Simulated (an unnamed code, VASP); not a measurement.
Given: the input of a run of VASP 6.6.1 on FeNi (Tetrataenite).

INCAR

```
SYSTEM = FeNi
ALGO = Normal
EDIFF = 1E-7
ENCUT = 520
GGA = PE
ISIF = 2
ISMEAR = -1
ISPIN = 2
LASPH = .True.
LCHARG = .False.
LMAXMIX = 4
LORBIT = 11
LREAL = .False.
LWAVE = .False.
MAGMOM = 1 3
NBANDS = 20
NELM = 150
PREC = Accurate
SIGMA = 0.05
```

Contents of KPOINTS:

```
k-points
0
Gamma
  10 10 8
  0 0 0
```

POSCAR

```
FeNi
1.0
    2.5330000000      0.0000000000      0.0000000000
    0.0000000000      2.5330000000      0.0000000000
    0.0000000000      0.0000000000      3.5820000000
Ni Fe
1 1
Direct
    0.5000000000      0.5000000000      0.5000000000
    0.0000000000      0.0000000000      0.0000000000
```

Potentials or basis: VASP PAW PBE potentials, release 64 (Ni, Fe).

Run with:

```bash
$ cat potpaw_PBE.64/Ni/POTCAR potpaw_PBE.64/Fe/POTCAR > POTCAR
$ mpirun -np 1 vasp_std > vasp.out
```

**Question.** Set up the same calculation for the unnamed code. Potentials there: unnamed-code PAW.

**Answer.** As run (the cutoff follows the program's own potentials):

Contents of input.yaml:

```yaml
crystal:
  lattice:
    - [2.533, 0.0, 0.0]
    - [0.0, 2.533, 0.0]
    - [0.0, 0.0, 3.582]
  atoms:
    - { symbol: Ni, position: [0.5, 0.5, 0.5], spin: 1.0 }
    - { symbol: Fe, position: [0.0, 0.0, 0.0], spin: 3.0 }
hamiltonian:
  xc: pbe
  pseudopotentials: { kind: paw }
magnetization:
  spin_polarized: true
kpoints:
  mp_grid: { grid: [10, 10, 8] }
scf:
  occupations: { method: fermi_dirac, width: 0.05 }
output:
  forces: true
  stress: true
  eigenvalues: true
```

Potentials or basis: unnamed-code PAW.

The run is started by

```sh
$ dft run input.yaml --threads 2 --pin off --max-ram 5120MiB --backend cpu --events-out ev --progress --plain --runs-dir out
```

Both were run:

|  | VASP | unnamed code | unnamed code less VASP |
| --- | --- | --- | --- |
| gap on the k mesh at the Fermi level (eV) | none | none | - |
| pressure (GPa) | -2.6 | -2.5 | +0.08 |
| net moment per atom (μB) | 1.65 | 1.66 | +0.003 |
| size of the moment on the site where the two differ most (μB) | 0.64 | 0.70 | +0.062 |

Site moments also hang on the region over which each program counts them. A gap of «none» marks a metal or a gap that the smearing closes. The two sets of potentials don't hold the same shells in valence.

Cost of the runs:

|  | VASP | unnamed code |
| --- | --- | --- |
| wall time | not given | 3.4 s |
| run on | 1 core | 2 threads |
| processor | Intel Xeon Platinum 8488C (Sapphire Rapids) | Intel Xeon 6975P-C (Granite Rapids) |
| launch command | `mpirun -np 1 vasp_std > vasp.out` | `dft run input.yaml --threads 2 --pin off --max-ram 5120MiB --backend cpu --events-out ev --progress --plain --runs-dir out` |

Each run was timed once on a shared host, so it is rough. A time includes anything else that the run computed. The unnamed code was a development build.
